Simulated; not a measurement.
## Th, one cell by several methods

```
CELL_PARAMETERS angstrom
0.00000 2.54215 2.54215
2.54215 0.00000 2.54215
2.54215 2.54215 0.00000
ATOMIC_POSITIONS crystal
Th 0.00000 0.00000 0.00000
```

The cell is COD entry 9008485, as deposited and not checked against the literature; nothing was relaxed.

No spin–orbit coupling, which matters for the heavy atoms here.

Levels of theory: DFT, PBEsol, PAW with the program's default frozen-core files, scalar-relativistic; DFT, PBEsol, all-electron LAPW, scalar-relativistic.

For PAW: a Γ-centred 11×11×11 k mesh, Fermi–Dirac smearing of 0.05 eV, cutoff 420 eV, no spin polarisation; the PAW files were made with PBE, and the program remakes their frozen cores for this functional. LAPW targets a basis error of 1 meV/atom. The runs share mesh, smearing and spin set-up. Plane-wave (PAW) pressures include the program's estimate of the Pulay term.

Stress and pressure are positive in compression.

Levels count from the Fermi level.

| quantity | PAW | LAPW |
| --- | --- | --- |
| pressure (GPa) | ? | ? |
| highest filled level at U (eV) | -0.740 | -0.742 |
| lowest empty level at U (eV) | 1.480 | 1.487 |
| highest filled level at X (eV) | -2.366 | -2.369 |
| lowest empty level at X (eV) | 1.990 | 2.000 |

Fill in "LAPW" for the row "pressure (GPa)".

-4.26.

What belongs in the row "pressure (GPa)", column "PAW"?

-4.32.

Cost: of two timed runs behind this, the shorter needed 6.4 s of wall time and the longer 10 s, on one thread (processor not recorded). The program was a development build.
